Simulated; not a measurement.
## What a change of settings does to a run on ZrOs

The cell is the one relaxed in the Materials Project (mp-11541), not relaxed further here; entries there can be hypothetical. The listed cell was then made from it by scaling, straining or moving an atom.

First run: DFT, PBE, PAW with the program's default frozen-core files, scalar-relativistic.

Command: `dft run input.yaml --threads 1 --pin off --max-ram 2048MiB --backend cpu --events-out ev --progress --plain --runs-dir out` The run took 8.3 s on 1 thread of Intel(R) Xeon(R) Platinum 8259CL CPU @ 2.50GHz (Skylake/Cascade Lake), with other jobs on the host.

```yaml
crystal:
  lattice:
    - [3.3267669265, 0.0, 0.0]
    - [0.0, 3.3267669265, 0.0]
    - [0.0, 0.0, 3.1781908768]
  atoms:
    - { symbol: Zr, position: [0.5, 0.5, 0.5] }
    - { symbol: Os, position: [0.0, 0.0, 0.0] }
kpoints:
  mp_grid: { grid: [11, 11, 11] }
scf:
  occupations: { method: fermi_dirac, width: 0.05 }
hamiltonian:
  xc: pbe
  pseudopotentials: { kind: paw }
output:
  forces: true
  stress: true
  eigenvalues: true
  efg: { contact_densities: true }
```

Result: converged; pressure 1.26 GPa; no gap on the k mesh; 6 SCF iterations.

Spin–orbit coupling is left out, though it moves levels of the heavy atoms by tenths of an eV or more.

The input is then changed:

```diff
@@ -11,4 +11,5 @@
 scf:
   occupations: { method: fermi_dirac, width: 0.05 }
+  eigensolver: { kind: davidson }
 hamiltonian:
   xc: pbe
@@ -19,3 +20,5 @@
   eigenvalues: true
   efg: { contact_densities: true }
+basis:
+  precision: f64
```

(1) Predict the outcome of the changed run.

Answers

(1) It converged; energy at zero smearing 0.0 meV/atom from the first run; pressure 1.26 GPa; no gap on the k mesh; 6 SCF iterations.
